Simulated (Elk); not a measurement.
Here is an Elk 11.2.3 (patched build) calculation.

The input elk.in:

```
tasks
  0
  21

xctype
  100 208 12

rgkmax
  8.0

gmaxvr
  14.0

lmaxapw
  9

lmaxo
  8

nrmtscf
  1.5

nempty
  8

epsengy
  1e-05

maxscl
  120

stype
  3

swidth
  0.001837466

mixtype
  1

beta0
  0.15

metagga
  .true.

plot1d
  10 80
  0.0 0.0 0.0
  0.5 0.0 0.5
  0.5 0.25 0.75
  0.375 0.375 0.75
  0.0 0.0 0.0
  0.5 0.5 0.5
  0.625 0.25 0.625
  0.5 0.25 0.75
  0.5 0.5 0.5
  0.375 0.375 0.75

sppath
  './'

avec
  0.00000000000 6.03531281052 6.03531281052
  6.03531281052 0.00000000000 6.03531281052
  6.03531281052 6.03531281052 0.00000000000

atoms
  2
  'Ba.in'
  1
  0.0000000000 0.0000000000 0.0000000000   0.000 0.000 0.000
  'S.in'
  1
  0.5000000000 0.5000000000 0.5000000000   0.000 0.000 0.000

ngridk
  7 7 7
```

The input Ba.in:

```
 'Ba'                                       : spsymb
 'barium'                                   : spname
  -56.0000                                  : spzn
   250331.8071                              : spmass
  0.267261E-06    2.8000    58.1865    700    : rminsp, rmt, rmaxsp, nrmt
  18                                        : nstsp
   1   0   1   2.00000  T                   : nsp, lsp, ksp, occsp, spcore
   2   0   1   2.00000  T
   2   1   1   2.00000  T
   2   1   2   4.00000  T
   3   0   1   2.00000  T
   3   1   1   2.00000  T
   3   1   2   4.00000  T
   3   2   2   4.00000  T
   3   2   3   6.00000  T
   4   0   1   2.00000  T
   4   1   1   2.00000  T
   4   1   2   4.00000  T
   4   2   2   4.00000  F
   4   2   3   6.00000  F
   5   0   1   2.00000  F
   5   1   1   2.00000  F
   5   1   2   4.00000  F
   6   0   1   2.00000  F
   1                                        : apword
    0.1500   0  F                           : apwe0, apwdm, apwve
   0                                        : nlx
  7    : nlorb
   0   2                                    : lorbl, lorbord
    0.1500   0  F                           : lorbe0, lorbdm, lorbve
    0.1500   1  F
   1   2                                    : lorbl, lorbord
    0.1500   0  F                           : lorbe0, lorbdm, lorbve
    0.1500   1  F
   2   2                                    : lorbl, lorbord
    0.1500   0  F                           : lorbe0, lorbdm, lorbve
    0.1500   1  F
   2   2                                    : lorbl, lorbord
    0.1500   0  F                           : lorbe0, lorbdm, lorbve
   -3.2515   0  T
   0   2                                    : lorbl, lorbord
    0.1500   0  F                           : lorbe0, lorbdm, lorbve
   -1.2408   0  T
   1   2                                    : lorbl, lorbord
    0.1500   0  F                           : lorbe0, lorbdm, lorbve
   -0.6670   0  T
   3   2
    0.5000   0  F
    0.5000   1  F
```

Contents of S.in:

```
 'S'                                        : spsymb
 'sulphur'                                  : spname
  -16.0000                                  : spzn
   58450.91931                              : spmass
  0.500000E-06    2.2000    35.5775    400    : rminsp, rmt, rmaxsp, nrmt
   7                                        : nstsp
   1   0   1   2.00000  T                   : nsp, lsp, ksp, occsp, spcore
   2   0   1   2.00000  T
   2   1   1   2.00000  T
   2   1   2   4.00000  T
   3   0   1   2.00000  F
   3   1   1   2.00000  F
   3   1   2   2.00000  F
   1                                        : apword
    0.1500   0  F                           : apwe0, apwdm, apwve
   0                                        : nlx
  4    : nlorb
   0   2                                    : lorbl, lorbord
    0.1500   0  F                           : lorbe0, lorbdm, lorbve
    0.1500   1  F
   1   2                                    : lorbl, lorbord
    0.1500   0  F                           : lorbe0, lorbdm, lorbve
    0.1500   1  F
   0   2                                    : lorbl, lorbord
    0.1500   0  F                           : lorbe0, lorbdm, lorbve
   -0.6346   0  T
   2   2
    0.3000   0  F
    0.3000   1  F
```

Potentials or basis: APW+lo.

Run with:

```console
$ OMP_NUM_THREADS=2 elk
```

**Question.** Predict the band gap along the path.

**Answer.** 3.23 eV, indirect (least direct gap 3.30 eV).

**Question.** Predict the band gap on the k mesh.

**Answer.** 3.28 eV, indirect (least direct gap 3.36 eV).

Levels at the corners of the path, in eV from the valence-band top:
```tsv
point	band 11	band 12	band 13	band 14	band 15	band 16
Γ	0.00	0.00	0.00	4.72	4.72	4.72
X	-0.32	-0.07	-0.07	3.23	6.22	6.89
W	-0.94	-0.29	-0.29	5.16	5.16	6.79
K	-0.71	-0.50	-0.33	4.27	6.75	7.13
Γ	0.00	0.00	0.00	4.72	4.72	4.72
L	-1.51	-0.93	-0.93	6.45	6.73	7.03
U	-0.71	-0.50	-0.33	4.27	6.75	7.13
W	-0.94	-0.29	-0.29	5.16	5.16	6.79
L	-1.51	-0.93	-0.93	6.45	6.73	7.03
K	-0.71	-0.50	-0.33	4.27	6.75	7.13
```

Caveat: this is a model potential without an energy functional, so only levels have meaning; spin-orbit coupling is left out, which moves the levels of the heavy elements.

**Experimental background.**

From a printed reference work, monograph, original work of 1988, for a bulk crystal of BaS at 2 K: band gap 3.806 eV (indirect).

A measured gap of BaS is 3.806 eV (indirect; 2 K; a printed reference work, monograph, original work of 1988); the calculated 3.23 eV misses it by -0.58 eV. Spin-orbit coupling on Ba is left out. The value is that of TB-mBJ, without temperature or zero-point motion.

Run time: the TB-mBJ band structure behind this (2 atoms in its input) took 89 s of wall time on 2 threads of Arm Neoverse V1. The host was shared, so the time is rough.
